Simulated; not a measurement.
A first try at a cleavage or sliding curve of ZrN, space group Fm-3m, using the program through its Python package.

Script `cleave_zrn.py`:
```python
"""Cleavage curve of ZrN."""

import dft as az
import numpy as np

FILLING = "fixed"
ECUT = 470
MAX_SCF = 75
MESH = (6, 6, 6)

vectors0 = np.array([
    [0.0, 2.3, 2.3],
    [2.3, 0.0, 2.3],
    [2.3, 2.3, 0.0],
])
sites = [
    ("Zr", (0.5, 0.5, 0.5)),
    ("N", (0.0, 0.0, 0.0)),
]


def build(cell):
    crystal = az.Crystal(lattice=az.Lattice.of(cell))
    for symbol, position in sites:
        crystal = crystal.atom(symbol, position)
    return crystal

block = build(vectors0).supercell(1, 1, 2).resolved()
cell0 = np.array(block.lattice.vectors)
xyz = np.array([site.position for site in block.sites]) @ cell0
normal = np.cross(cell0[0], cell0[1])
area = np.linalg.norm(normal)
normal *= np.sign(normal @ cell0[2]) / area
# the atoms stay where they are; only the third vector changes
energies = []
for amount in [0, 1.0, 2.0, 3.0, 5.0]:
    cell = cell0.copy()
    cell[2] += amount * normal
    moved = az.Crystal(lattice=az.Lattice.of(cell))
    for site, fraction in zip(block.sites, xyz @ np.linalg.inv(cell)):
        moved = moved.atom(site.symbol, fraction)
    calculation = (
        moved.calculation()
        .occupations(FILLING)
        .functional(az.Functional.PBE)
        .basis(ECUT)
        .scf(max_iterations=MAX_SCF)
        .kpoints(*MESH)
    )
    energies.append(calculation.run().report["free_energy_ev"])
    print(f"gap {amount:4.2f} A: {(energies[-1] - energies[0]) / area * 16.02177:8.4f} J/m^2")
```

`python cleave_zrn.py` gives:
```text
RunWarning: iter 1: σ=0 fill of 17 bands saw a band overlap (occupied 18.2220 eV > unoccupied 16.6086 eV) — on an unconverged iterate often a transient of an unconverged empty band; one that stands at the close is told there (band_overlap_at_count); if the run fails to converge, the spectrum is likely genuinely metallic at σ=0 — use a smearing of finite width or the tetrahedron method (which not every kind of run takes: see the entry of scf.occupations.method in the input reference), with at least one empty band (raise scf.n_extra_bands, or leave it out; where the count is already the smallest k-point's plane-wave count, raise basis.ecutwfc first)
Traceback (most recent call last):
  File "cleave_zrn.py", line 50, in <module>
    energies.append(calculation.run().report["free_energy_ev"])
                    ~~~~~~~~~~~~~~~^^
  ...
dft.NonConvergedError: did not converge after 75 iterations: dr2 = 2.79e-4 (threshold 1.00e-7), under the density mixer `msr1`, which `scf.mixing.algorithm: auto` chose by the deck's other keys (type `scf.mixing.algorithm: msr1` to keep it); at k-index 3, counted from 0 in this SCF's own list of k-points, the highest band that the last eigensolve's fill by count filled, 18.121940 eV, and the lowest that it left empty, 18.121940 eV, lay 9.748e-11 eV apart, the closest at any k-point: where those lie closer than the levels still move from one iteration to the next, and no symmetry of the run holds them equal, such a fill need not settle, and opposed starting moments at zero total moment, or else a narrow smearing, may settle it (`scf.occupations.method`, Limitations, in the input reference); raise `scf.max_iter`, which need not help a stalled SCF, or adjust the mixing (`scf.mixing`) or, under a smearing, its width (`scf.occupations.width`, in either direction: another width is another result); this SCF holds its density and magnetisation to the symmetry operations that it keeps, and cannot end on a state that breaks one of them: if the state sought breaks one, re-run with [...]
```
(Warnings from the package without file and line, shortened; library frames cut from the traceback.)

Find the fault and give the corrected script.

The fault: fixed occupations, though the bands overlap at this level of theory. The change:

```diff
--- before
+++ after
@@ -5,3 +5,4 @@
 
-FILLING = "fixed"
+FILLING = "Gaussian"
+SIGMA = 0.05
 ECUT = 470
@@ -43,3 +44,3 @@
         moved.calculation()
-        .occupations(FILLING)
+        .occupations(FILLING, width=SIGMA)
         .functional(az.Functional.PBE)
```

The mended script runs so:

Output of `python cleave_zrn.py`:
```text
gap 0.00 A:   0.0000 J/m^2
gap 1.00 A:   3.9528 J/m^2
gap 2.00 A:   7.6078 J/m^2
gap 3.00 A:   8.7722 J/m^2
gap 5.00 A:   9.1005 J/m^2
```

What to keep in mind:
- The run is spin-unpolarised.
- Of the deposited cell: the entry's cell lengths or inner coordinates differ somewhat from later room-temperature determinations.
- The structure is a deposited one; some such entries were measured under pressure or heat, so a shift against it needn't be the functional's error alone.
- Levels are Kohn-Sham eigenvalues on this mesh, without spin-orbit coupling.
- The atoms are held rigidly, so these energies lie above those of relaxed faces or faults.
- Timing: 16 s on 1 thread of Intel(R) Xeon(R) Platinum 8488C (Sapphire Rapids), with other jobs on the host, peak memory 0.44 GiB.
